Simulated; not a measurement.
B2W:

```
W B
1.0
     3.02000    0.00000    0.00000
    -1.51000    2.61540    0.00000
     0.00000    0.00000    3.05000
W B
1 2
Direct
  0.00000 0.00000 0.00000
  0.66667 0.33333 0.50000
  0.33333 0.66667 0.50000
```

| Quantity | Value |
| --- | --- |
| Program | unnamed code |
| Task | relaxation of cell and atoms |
| Functional | BLYP |
| Potentials or basis | built-in PAW |
| Cutoff | 420 eV (not typed: the program's choice for these potentials) |
| k mesh | 10 × 10 × 9 |
| Occupations | fermi-dirac, width 0.05 eV |
| Spin | no spin polarisation |

At the start: volume 8.03 Å³/atom.

Task: How do energy, volume and symmetry change on relaxing?

Result: It ends after 12 steps and the volume is 9.20 Å³/atom (+14.5 %); space group P6/mmm (No. 191, to 0.05 Å).

Step by step:
| step | energy change (eV) | largest force (eV/Å) | volume (Å³) |
| --- | --- | --- | --- |
| 1 | 0.0000 | 0.0000 | 24.09 |
| 2 | -0.4475 | 0.0000 | 26.20 |
| 3 | -0.5493 | 0.0000 | 27.13 |
| 4 | -0.5864 | 0.0000 | 27.56 |
| 5 | -0.5873 | 0.0000 | 27.51 |
| 6 | -0.5875 | 0.0000 | 27.50 |
| 7 | -0.5875 | 0.0000 | 27.50 |
| 8 | -0.6027 | 0.0000 | 27.50 |
| 9 | -0.6033 | 0.0000 | 27.59 |
| 10 | -0.6033 | 0.0000 | 27.59 |
| 11 | -0.6033 | 0.0000 | 27.59 |
| 12 | -0.6034 | 0.0000 | 27.59 |

Final structure:
```
CELL_PARAMETERS angstrom
3.00918 0.00000 0.00000
-1.50459 2.60603 0.00000
0.00000 0.00000 3.51769
ATOMIC_POSITIONS crystal
W 0.00000 0.00000 0.00000
B 0.66667 0.33333 0.50000
B 0.33333 0.66667 0.50000
```

Caveat: the plane-wave basis is chosen anew once the cell has moved, so the energies of steps on either side of that aren't comparable; the PAW data sets come from PBE, with cores solved anew for the run's functional, which leaves a small shift of forces and pressure.

The BLYP cell relaxation behind this (3 atoms in its input) took 9.6 s of wall time on 2 threads of Arm Neoverse V2, with a peak memory of 0.32 GiB. Command: `dft run input.yaml --threads 2 --pin off --max-ram 5632MiB --backend cpu --events-out ev --progress --plain --runs-dir out`. The host was shared, and the program was a development build.
